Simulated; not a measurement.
## Property card for ZrGeSe

Computed with DFT r2SCAN, scalar-relativistic, plane waves, PAW.

Cutoff 500 eV; k points 10×10×4 on the computed 6-atom cell (Γ-centred); Gaussian smearing, width 0.10 eV; no spin polarisation.

The structure is relaxed at this level of theory with its symmetry kept. Whether it is the stable form of this composition wasn't checked.

The structure is tetragonal, space group P4/nmm (No. 129). Conventional cell: a = 3.719 Å, b = 3.719 Å, c = 8.375 Å, α = 90.00°, β = 90.00°, γ = 90.00°. Zr (site symmetry 4mm) is surrounded by 5 Se at 2.80 to 3.03 Å and 4 Ge at 2.87 Å. Around Ge (site symmetry -4m2) lie 4 Ge at 2.63 Å and 4 Zr at 2.87 Å. Se (site symmetry 4mm) has 5 Zr at 2.80 to 3.03 Å as nearest neighbours.

| Quantity | Value |
| --- | --- |
| Volume per atom | 130.3 bohr³ |
| Formation energy from the elements' standard states (uncorrected) | -1.181 eV/atom |
| Generalised Kohn–Sham band gap | none (metal) |
| Density of states at the Fermi level | 0.18 states/eV per cell (so small that it hangs on the mesh: a semimetal, or crossings between mesh points) |
| Löwdin character within 0.5 eV of the Fermi level | Zr 4d 66 %, Ge 4p 15 %, Se 4p 9 % |
| Bader charges (e) | Zr (2 in the cell) 1.74, Ge (2 in the cell) -0.62, Se (2 in the cell) -1.11 |

Cost: 1 run of about 2.9 core-minutes, on Arm Neoverse V2 (shared hosts).